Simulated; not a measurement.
**BaCu$_{13}$: do energies and stresses tell the same story?**

These are results of DFT PBE, scalar-relativistic, plane waves, PAW, not measurements.

Settings: cutoff 420 eV, Γ-centred mesh 6×6×6 on the computed 28-atom cell, Gaussian smearing of 0.10 eV; no spin polarisation.

Relaxed cell: Fm-3c, a = 11.758 Å, b = 11.758 Å, c = 11.758 Å, α = 90.00°, β = 90.00°, γ = 90.00°, 28 atoms in the primitive cell. Whether it is the stable form of this composition wasn't checked.

Energies at zero smearing and pressures from the stress tensor, at volumes with shape and atoms relaxed:
| V (Å³/atom) | E − E(first) (meV/atom) | P (GPa) |
| --- | --- | --- |
| 12.773 | 0.00 | 17.35 |
| 13.209 | -39.29 | 11.75 |
| 13.644 | -64.66 | 7.08 |
| 14.080 | -78.44 | 3.20 |
| 14.515 | -82.57 | -0.03 |
| 14.950 | -78.72 | -2.69 |
| 15.386 | -68.28 | -4.88 |
| 15.967 | -46.21 | -7.15 |

Problem. Check P = −dE/dV between neighbouring volumes, and get the bulk modulus from the pressures alone.

Solution. With 1 eV/Å³ = 160.2 GPa:
```json
{"middle V (Å³/atom)": "12.991", "−ΔE/ΔV (GPa)": "14.457", "mean P (GPa)": "14.546"}
{"middle V (Å³/atom)": "13.426", "−ΔE/ΔV (GPa)": "9.335", "mean P (GPa)": "9.412"}
{"middle V (Å³/atom)": "13.862", "−ΔE/ΔV (GPa)": "5.067", "mean P (GPa)": "5.137"}
{"middle V (Å³/atom)": "14.297", "−ΔE/ΔV (GPa)": "1.522", "mean P (GPa)": "1.583"}
{"middle V (Å³/atom)": "14.733", "−ΔE/ΔV (GPa)": "-1.419", "mean P (GPa)": "-1.361"}
{"middle V (Å³/atom)": "15.168", "−ΔE/ΔV (GPa)": "-3.840", "mean P (GPa)": "-3.786"}
{"middle V (Å³/atom)": "15.676", "−ΔE/ΔV (GPa)": "-6.090", "mean P (GPa)": "-6.014"}
```

The two differ by 0.09 GPa at most. The mean of two end pressures misses the average over a step by about ΔV² P″/12, up to 0.08 GPa here; with that taken off 0.02 GPa remains. Around V = 14.515 Å³/atom, the two neighbours give B = −V ΔP/ΔV = 14.515 × 5.89 / 0.871 = 98.2 GPa, against B0 = 97.4 GPa from the Birch–Murnaghan fit of the energies.

Cost: 9 runs of about 2.5 core-hours in all, on Arm Neoverse V1 (shared hosts).